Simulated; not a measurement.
# InHg: convergence with LAPW's plane-wave cutoff

An exercise on one series of results from a longer session: the logs are not shown, and one member is left open.

Computed with an electronic-structure code (DFT, PBE, all-electron LAPW, scalar-relativistic, unless a step's input says otherwise).

2 further runs of the same task are left out: 2 that didn't finish. Runs told in other sessions of the task aren't counted.

### The starting structure

Symmetry: R-3m, No. 166, trigonal system. The conventional cell has a = 3.572 Å, b = 3.572 Å, c = 13.168 Å, α = 90.00°, β = 90.00°, γ = 120.00°. In (site symmetry -3m) is surrounded by 6 Hg at 3.01 Å. Hg (site symmetry -3m) is surrounded by 6 In at 3.01 Å.

Structure file:

```cif
data_structure
_symmetry_space_group_name_H-M 'R-3m:H'
_symmetry_Int_Tables_number 166
_cell_length_a 3.5720
_cell_length_b 3.5720
_cell_length_c 13.1680
_cell_angle_alpha 90.000
_cell_angle_beta 90.000
_cell_angle_gamma 120.000
_cell_volume 145.50
loop_
_atom_site_label
_atom_site_type_symbol
_atom_site_symmetry_multiplicity
_atom_site_Wyckoff_symbol
_atom_site_fract_x
_atom_site_fract_y
_atom_site_fract_z
_atom_site_occupancy
In1 In 3 b 0.66667 0.33333 0.83333 1
Hg1 Hg 3 a 0.00000 0.00000 0.00000 1
```

The file gives the conventional cell by its symmetry; the runs use the cell typed in the input.

The geometry is a database entry used as it stands. It may stem from high pressure or temperature, or be incomplete, so it serves as a test cell.

Atoms are numbered in the order of the input: In1, Hg2.

The first run:

The input, input.yaml:

```yaml
crystal:
  lattice:
    - [1.7860015713, 1.031148488, 4.38933]
    - [-1.7860015713, 1.031148488, 4.38933]
    - [0.0, -2.062296976, 4.38933]
  atoms:
    - { symbol: In, position: [0.5, 0.5, 0.5] }
    - { symbol: Hg, position: [0.0, 0.0, 0.0] }
kpoints:
  mp_grid: { grid: [11, 11, 11] }
scf:
  occupations: { method: fermi_dirac, width: 0.05 }
hamiltonian:
  xc: pbe
  pseudopotentials: { kind: all_electron, lapw: { basis_error: 0.001 } }
output:
  forces: true
  stress: true
  eigenvalues: true
basis:
  ecutwfc: 120
```

Launch:

```bash
$ dft run input.yaml --threads 1 --pin off --max-ram 2048MiB --backend cpu --events-out ev --progress --plain --runs-dir out
```

Among the steps run: With plane-wave cutoff typed as 120 eV; With plane-wave cutoff typed as 180 eV; With plane-wave cutoff typed as 260 eV; With plane-wave cutoff typed as 500 eV.

One table of the session follows, with a row left open; its other results are not shown here.

| cutoff (eV) | pressure (GPa) |
| --- | --- |
| 120 | 4.84 |
| 180 | ? |
| 260 | 4.59 |
| 500 | 4.59 |

**Question.** Estimate the row for cutoff (eV) = 180.

Worked estimate for «pressure (GPa)». A straight line through the neighbours (120, 4.84) and (260, 4.59) gives 4.84 + (4.59 − 4.84) × (180 − 120) / (260 − 120) = 4.73; a parabola fitted to 3 rows on both sides gives 4.71.

The run gave: pressure (GPa): 4.60. In «pressure (GPa)» the line misses by +0.13 and the parabola by +0.11. Between these rows the values bend or scatter more than so simple an estimate can follow.

Energies are those extrapolated to zero smearing.

Timing: 4 timed runs behind this (inputs of 2 atoms) took 34 s to 3.1 min of wall time each, on one thread of Arm Neoverse V1. The hosts were shared, and the program was a development build.
